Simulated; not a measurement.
Theory: DFT PBE, scalar-relativistic, plane waves, PAW. Settings: cutoff 420 eV, Γ-centred meshes no coarser than 0.19 Å⁻¹ for metals and 0.3 Å⁻¹ for insulators (2π included), Gaussian smearing.

All energies are static (0 K, no zero-point motion). Only the structures computed here compete, so a lower one can exist. For metals, differences of a few meV/atom aren't resolved. Magnetic atoms first started from parallel or listed moments, and other orders weren't tried. The functional can misorder magnetic and non-magnetic phases.

4 distinct structures were compared, and 3 of them are shown here.

Q: Which of these relaxed structures of Co₂Ge is the lowest in energy?
A.

```xyz
6
Lattice="3.9993 0.0000 0.0000 -1.9996 3.4635 0.0000 0.0000 0.0000 5.0080" Properties=species:S:1:pos:R:3 pbc="T T T"
Co    1.9996    1.1545    1.2520
Co    0.0000    0.0000    2.5040
Co    0.0000    0.0000    0.0000
Co    0.0000    2.3090    3.7560
Ge    0.0000    2.3090    1.2520
Ge    1.9996    1.1545    3.7560
```

B.

```xyz
12
Lattice="5.0410 0.0000 0.0000 0.0000 3.8333 0.0000 0.0000 0.0000 7.2179" Properties=species:S:1:pos:R:3 pbc="T T T"
Ge    1.4948    0.9583    4.3755
Ge    4.0153    0.9583    6.4514
Ge    3.5462    2.8750    2.8424
Ge    1.0257    2.8750    0.7665
Co    1.6431    0.9583    6.7671
Co    4.1636    0.9583    4.0598
Co    3.3980    2.8750    0.4509
Co    0.8775    2.8750    3.1581
Co    4.8551    0.9583    1.5974
Co    2.3346    0.9583    2.0116
Co    0.1859    2.8750    5.6205
Co    2.7064    2.8750    5.2063
```

C.

```xyz
6
Lattice="0.0000 3.3585 3.3585 3.3585 0.0000 3.3585 3.3585 3.3585 0.0000" Properties=species:S:1:pos:R:3 pbc="T T T"
Ge    0.0000    0.0000    0.0000
Ge    1.6792    1.6792    1.6792
Co    4.1981    4.1981    4.1981
Co    4.1981    2.5188    2.5188
Co    2.5188    2.5188    4.1981
Co    2.5188    4.1981    2.5188
```

A: B. The Pnma (No. 62) one; the nearest of the others lies 55 meV/atom higher.

Run times: 7 of the runs behind this (PBE cell relaxation; inputs of 2 to 12 atoms) took 31 s to 8.9 min of wall time each (median 91 s), on 1 to 4 threads of various AMD EPYC, Arm Neoverse and Intel Xeon processors (where recorded). Launch command of the longest: `dft run input.yaml --threads 4 --pin off --max-ram 10240MiB --backend cpu --events-out ev --progress --plain --runs-dir out`. Some hosts were shared, and the program was a development build.
